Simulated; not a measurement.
PbO (Litharge):

```
Pb O
1.0
     3.99000    0.00000    0.00000
     0.00000    3.99000    0.00000
     0.00000    0.00000    5.01000
Pb O
2 2
Direct
  0.50000 0.00000 0.76000
  0.00000 0.50000 0.24000
  0.50000 0.50000 0.00000
  0.00000 0.00000 0.00000
```

- Program: an electronic-structure code
- Task: relaxation of cell and atoms
- Functional: revPBE
- Dispersion: D4
- Potentials or basis: built-in PAW
- Cutoff: 420 eV (not typed: the program's choice for these potentials)
- k mesh: 7 × 7 × 6
- Occupations: fermi-dirac, width 0.05 eV
- Spin: no spin polarisation

At the start: volume 19.94 Å³/atom.

Question: How do energy, volume and symmetry change on relaxing?

Answer: It ends after 8 steps and the volume is 20.20 Å³/atom (+1.3 %); space group P4/nmm (No. 129, to 0.05 Å).

The path:
| step | energy change (eV) | largest force (eV/Å) | volume (Å³) |
| --- | --- | --- | --- |
| 1 | 0.0000 | 0.1560 | 79.76 |
| 2 | -0.0073 | 0.0510 | 82.48 |
| 3 | -0.0112 | 0.0802 | 81.27 |
| 4 | -0.0121 | 0.0147 | 81.07 |
| 5 | -0.0126 | 0.0034 | 80.87 |
| 6 | -0.0152 | 0.0039 | 80.87 |
| 7 | -0.0154 | 0.0004 | 80.81 |
| 8 | -0.0153 | 0.0005 | 80.81 |

Final structure:
```xyz
4
Lattice="4.0544 0.0000 0.0000 0.0000 4.0544 0.0000 0.0000 0.0000 4.9162" Properties=species:S:1:pos:R:3 pbc="T T T"
Pb    2.0272    0.0000    3.7284
Pb    0.0000    2.0272    1.1879
O     2.0272    2.0272    0.0000
O     0.0000    0.0000    0.0000
```

Caveat: the plane-wave basis is chosen anew once the cell has moved, so the energies of steps on either side of that aren't comparable; the PAW data sets come from PBE, with cores solved anew for the run's functional, which leaves a small shift of forces and pressure.

Time and hardware: the revPBE+D4 cell relaxation behind this (4 atoms in its input) took 44 s of wall time on 2 threads of Intel Xeon at 2.5 GHz (Skylake/Cascade Lake), with a peak memory of 0.42 GiB. The command was `dft run input.yaml --threads 2 --pin off --max-ram 5632MiB --backend cpu --events-out ev --progress --plain --runs-dir out`. The host was shared, so the time is rough. The program was a development build.
